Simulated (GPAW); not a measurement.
# VSe2 (P-3m1) in GPAW: notebook, part 2 of 2

GPAW 26.7.0.

**3. Band structure, vdW-DF, collinear spin, ferromagnetic start, spin-orbit coupling**

File run.py:

```python
import numpy as np
from ase.dft.bandgap import bandgap
from ase.io import read, write
from gpaw import GPAW, PW
from gpaw.spinorbit import soc_eigenstates

atoms = read('VSe2.cif')
atoms.set_initial_magnetic_moments([0.0, 0.0, 2.0])

calc = GPAW(mode=PW(600),
            xc={'name': 'vdW-DF', 'backend': 'libvdwxc'},
            kpts={'size': (6, 6, 3), 'gamma': True},
            occupations={'name': 'fermi-dirac', 'width': 0.05},
            nbands=25,
            convergence={'density': 1e-05, 'energy': 1e-05},
            maxiter=150,
            txt='gpaw.txt')
atoms.calc = calc
energy = atoms.get_potential_energy()
forces = atoms.get_forces()
calc.write('gs.gpw')
write('result.traj', atoms)
print(f'Energy: {energy:.6f} eV')
print('Forces (eV/A):')
print(forces.round(4))
print('Moments:', calc.get_magnetic_moments().round(3))
print('Fermi level:', round(calc.get_fermi_level(), 4), 'eV')
print(f'Gap: {bandgap(calc)[0]:.4f} eV, direct: {bandgap(calc, direct=True)[0]:.4f} eV')

path = atoms.cell.bandpath('GMKGALHA,LM,KH', npoints=100, eps=1e-4)
bs_calc = calc.fixed_density(kpts=path, symmetry='off', nbands=39,
                             convergence={'bands': 'CBM+6.0', 'eigenstates': 1e-6}, txt='bands.txt')
bs = bs_calc.band_structure()
bs.write('bs.json')
print(f'Gap on the path: {bandgap(bs_calc)[0]:.4f} eV')

soc = soc_eigenstates(bs_calc, theta=0, phi=0)
np.savetxt('soc_bands.dat', soc.eigenvalues(), fmt='%.4f')
mesh = soc_eigenstates('gs.gpw', theta=0, phi=0)
np.savetxt('soc_mesh.dat', mesh.eigenvalues(), fmt='%.4f')
print('Fermi level with spin-orbit coupling:', round(mesh.fermi_level, 4), 'eV')
```

File VSe2.cif:

```cif
data_VSe2
_cell_length_a 3.35500000
_cell_length_b 3.35500000
_cell_length_c 6.13400000
_cell_angle_alpha 90.00000000
_cell_angle_beta 90.00000000
_cell_angle_gamma 120.00000000
_space_group_name_H-M_alt 'P1'
_space_group_name_Hall 'P 1'
_space_group_IT_number 1
loop_
_space_group_symop_operation_xyz
'x,y,z'
loop_
_atom_site_label
_atom_site_type_symbol
_atom_site_symmetry_multiplicity
_atom_site_Wyckoff_symbol
_atom_site_fract_x
_atom_site_fract_y
_atom_site_fract_z
_atom_site_occupancy
Se1 Se 1 a 0.6666666667 0.3333333333 0.7500000000 1
Se2 Se 1 a 0.3333333333 0.6666666667 0.2500000000 1
V1 V 1 a 0.0000000000 0.0000000000 0.0000000000 1
```

Potentials or basis: GPAW PAW data sets (gpaw-data 1.2.1), pw.

The run is started by

```
OMP_NUM_THREADS=1 python run.py
```

gpaw.txt:

```text
__  _  _
 | _ |_)|_||  |
 |__||  | ||/\| - 26.7.0

Input parameters:
  mode=PW(ecut=600.0),
  convergence={'density': 1e-05, 'energy': 1e-05},
  kpts=MonkhorstPack(size=(6, 6, 3), gamma=True),
  maxiter=150,
  nbands=25,
  occupations=Occupations(name='fermi-dirac', width=0.05),
  xc=XC(name='vdW-DF', backend='libvdwxc')

Diagonalizing LCAO Hamiltonian
Converting LCAO to pw mode

            Se

         Se

       V

Atoms  # Å, Bohr magnetons
|   | symbol |         x |        y |        z |    initial magnetic moments |
|---|--------|-----------|----------|----------|-----------------------------|
| 0 |     Se |  1.677500 | 0.968505 | 4.600500 | ( 0.0000,  0.0000,  0.0000) |
| 1 |     Se | -0.000000 | 1.937010 | 1.533500 | ( 0.0000,  0.0000,  0.0000) |
| 2 |      V |  0.000000 | 0.000000 | 0.000000 | ( 0.0000,  0.0000,  2.0000) |

Unit cell  # Å
| periodic |         x |        y |        z |  lengths |     angles |
|----------|-----------|----------|----------|----------|------------|
|      yes |  3.355000 | 0.000000 | 0.000000 | 3.355000 |  90.000000 |
|      yes | -1.677500 | 2.905515 | 0.000000 | 3.355000 |  90.000000 |
|      yes |  0.000000 | 0.000000 | 6.134000 | 6.134000 | 120.000000 |

Number of symmetries: 12
Symmetry operations  # r_c * U_cc + t_c -> r_c
|    | kind |            matrix            |
|----|------|------------------------------|
|  0 |  σ   |  1, 1, 0,  0,-1, 0,  0, 0, 1 |
|  1 |  S6  |  1, 1, 0, -1, 0, 0,  0, 0,-1 |
[... 164 lines left out ...]
Converged in 14 steps
Energy contributions relative to reference atoms: (reference = -158040.280552)

Energy contributions:
  Kinetic:          33.911575
  Coulomb:         -32.669629
  Zero:              0.062181
  External:          0.000000
  Xc:             -116.187158
  Entropy:          -0.012078
  Spinorbit:         0.000000
  ----------------------------
  Free energy:    -114.895109
  Extrapolated:   -114.889070

dipole moment: (-4.014224, -6.952839, -14.678538)  # |e|*Ang

Total magnetic moment: (0.000000, 0.000000, 0.617306)

Local magnetic moments
|        x |        y |         z |
|----------|----------|-----------|
| 0.000000 | 0.000000 | -0.036992 |  # Se   0
| 0.000000 | 0.000000 | -0.036992 |  # Se   1
| 0.000000 | 0.000000 |  0.648704 |  # V    2

Fermi level: 7.101
Eigenvalues  # (at kpt = [0.000, 0.000, 0.000])
| band index |      eig [eV] | occ [0-1] |      eig [eV] | occ [0-1] |
|------------|---------------|-----------|---------------|-----------|
|          0 |       -58.109 |     1.000 |       -57.453 |     1.000 |
|        ... |               |           |               |           |
|          4 |        -7.524 |     1.000 |        -7.551 |     1.000 |
|          5 |        -6.134 |     1.000 |        -6.186 |     1.000 |
|          6 |         1.167 |     1.000 |         1.242 |     1.000 |
|          7 |         4.523 |     1.000 |         4.706 |     1.000 |
|          8 |         4.523 |     1.000 |         4.706 |     1.000 |
|          9 |         6.575 |     1.000 |         6.678 |     1.000 |
|         10 |         6.576 |     1.000 |         7.285 |     0.024 |
|         11 |         6.699 |     1.000 |         7.286 |     0.024 |
|         12 |         6.710 |     1.000 |         7.316 |     0.013 |
|         13 |         7.867 |     0.000 |         7.794 |     0.000 |
|         14 |         7.867 |     0.000 |         7.794 |     0.000 |
|         15 |        10.189 |     0.000 |        10.318 |     0.000 |
|         16 |        10.189 |     0.000 |        10.318 |     0.000 |
|         17 |        13.586 |     0.000 |        13.702 |     0.000 |
|         18 |        13.624 |     0.000 |        13.710 |     0.000 |
|        ... |               |           |               |           |
|         24 |        20.590 |     0.000 |        20.670 |     0.000 |

No gap
No difference between direct/indirect transitions

Forces  # eV/Ang
|       x |        y |        z |
|---------|----------|----------|
| 0.00000 | -0.00000 | -0.88247 |  # Se   0
| 0.00000 |  0.00000 |  0.88247 |  # Se   1
| 0.00000 |  0.00000 |  0.00000 |  # V    2

# Writing to gs.gpw (mode='')
```

stdout:

```text
Energy: -114.889070 eV
Forces (eV/A):
[[ 0.     -0.     -0.8825]
 [ 0.      0.      0.8825]
 [ 0.      0.      0.    ]]
Moments: [-0.037 -0.037  0.649]
Fermi level: 7.1006 eV
Gap: 0.0000 eV, direct: 0.0000 eV
Gap on the path: 0.0000 eV
Fermi level with spin-orbit coupling: 7.1012 eV
```

bands.txt:

```text
Diagonalizing LCAO Hamiltonian
Converting LCAO to pw mode
convergence criteria:
- Maximum integral of absolute [eigenst]ate change: 1e-06 eV^2 / valence electron
maximum number of iterations: 150

SCF iterations
|iter     | |      energy | eigst |  dens |  magmom |
|---------|-|-------------|-------|-------|---------|
[... 106 lines left out ...]
         [0.33333333, 0.33333333, 0.        ],
         [0.33333333, 0.33333333, 0.07142857],
         [0.33333333, 0.33333333, 0.14285714],
         [0.33333333, 0.33333333, 0.21428571],
         [0.33333333, 0.33333333, 0.28571429],
         [0.33333333, 0.33333333, 0.35714286],
         [0.33333333, 0.33333333, 0.42857143],
         [0.33333333, 0.33333333, 0.5       ]])),
  maxiter=150,
  nbands=39,
  occupations=Occupations(name='fermi-dirac', width=0.05),
  symmetry=Symmetry(point_group=False, time_reversal=False),
  xc=XC(name='vdW-DF', backend='libvdwxc')
```

Results:

```
Free energy             : -114.8951 eV
Largest force           : 0.882 eV/Å
Band gap along the path : none (metal or under the smearing width)
Net moment              : 0.62 μB per cell
Site moments            : Se -0.04; V +0.65 μB
```

Forces on the atoms (eV/Å):
```
Se   0.000  0.000 -0.882
Se   0.000  0.000  0.882
V    0.000  0.000  0.000
```

Levels at the corners of the path, in eV from the Fermi level:
| point | band 22 | band 23 | band 24 | band 25 | band 26 | band 27 | band 28 | band 29 |
| --- | --- | --- | --- | --- | --- | --- | --- | --- |
| Γ | -0.46 | -0.40 | 0.18 | 0.19 | 0.22 | 0.57 | 0.64 | 0.88 |
| M | -2.53 | -1.32 | -1.29 | -0.79 | -0.24 | 0.33 | 0.84 | 1.04 |
| K | -2.89 | -2.87 | -2.83 | 0.34 | 0.64 | 0.70 | 1.02 | 1.28 |
| Γ | -0.46 | -0.40 | 0.18 | 0.19 | 0.22 | 0.57 | 0.64 | 0.88 |
| A | -0.53 | 0.17 | 0.18 | 0.32 | 0.36 | 0.43 | 0.71 | 0.79 |
| L | -1.69 | -1.10 | -1.00 | -0.96 | -0.52 | 0.33 | 0.82 | 1.04 |
| H | -2.61 | -2.54 | -2.51 | 0.28 | 0.34 | 0.35 | 0.93 | 0.98 |
| A | -0.53 | 0.17 | 0.18 | 0.32 | 0.36 | 0.43 | 0.71 | 0.79 |
| L | -1.69 | -1.10 | -1.00 | -0.96 | -0.52 | 0.33 | 0.82 | 1.04 |
| M | -2.53 | -1.32 | -1.29 | -0.79 | -0.24 | 0.33 | 0.84 | 1.04 |
| K | -2.89 | -2.87 | -2.83 | 0.34 | 0.64 | 0.70 | 1.02 | 1.28 |
| H | -2.61 | -2.54 | -2.51 | 0.28 | 0.34 | 0.35 | 0.93 | 0.98 |

Caveat: the k mesh is coarse (spacing up to 0.36 Å⁻¹), so the values aren't converged; spin-orbit coupling was added after a scalar SCF, so levels and gaps hold it while energy, forces, pressure and moments don't; this program's spin-orbit splittings come out too wide for heavy elements; the PAW data sets were made with another functional, which shifts forces and pressure a little.
